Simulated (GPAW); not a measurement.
The system is BaPbO3.

```
Pb Ba O
1.0
     4.36222    0.00000    0.00000
     0.00000    4.36222    0.00000
     0.00000    0.00000    4.36222
Pb Ba O
1 1 3
Direct
  0.00000 0.00000 0.00000
  0.50000 0.50000 0.50000
  0.50000 0.00000 0.00000
  0.00000 0.00000 0.50000
  0.00000 0.50000 0.00000
```

The cell comes from a database or a generator and needn't be the stable form of this composition.

```yaml
Program: GPAW 26.7.0
Task: relaxation of cell and atoms
Functional: PBEsol
Dispersion: D3(BJ)+ATM
Potentials_or_basis: PAW data sets generated in the run's folder for this functional
Cutoff: 800 eV
Basis: pw
k_mesh: 6 × 6 × 6
Occupations: fermi-dirac, width 0.05 eV
Spin: no spin polarisation
```

At the start: pressure -7.9 GPa; volume 16.60 Å³/atom.

Task: How do energy, volume and symmetry change on relaxing?

Result: Over 5 steps the energy falls by 33.8 meV/atom and the volume is 15.35 Å³/atom (-7.6 %); space group Pm-3m (No. 221, to 0.05 Å).

The path:
```csv
step,energy change (eV),largest force (eV/Å),pressure (GPa),volume (Å³)
1,0.0000,0.0000,-7.92,83.01
2,-0.0277,0.0000,-7.36,82.43
3,-0.1641,0.0000,1.56,75.81
4,-0.1690,0.0000,-0.21,76.85
5,-0.1690,0.0000,-0.01,76.73
```

Final structure:
```yaml
crystal:
  lattice:
    - [4.24927, 0.00000, 0.00000]
    - [0.00000, 4.24927, 0.00000]
    - [0.00000, 0.00000, 4.24927]
  atoms:
    - { symbol: Pb, position: [0.00000, 0.00000, 0.00000] }
    - { symbol: Ba, position: [0.50000, 0.50000, 0.50000] }
    - { symbol: O, position: [0.50000, 0.00000, 0.00000] }
    - { symbol: O, position: [0.00000, 0.00000, 0.50000] }
    - { symbol: O, position: [0.00000, 0.50000, 0.00000] }
```

Caveat: the real-space grid changes only in steps as the cell moves; pairwise dispersion overbinds metals, which lowers pressure and volume.

Timing: the GPAW run behind this (5 atoms in its input) took 6.8 min of wall time on one thread of Arm Neoverse N1. The host was shared with other jobs, which can slow a run.
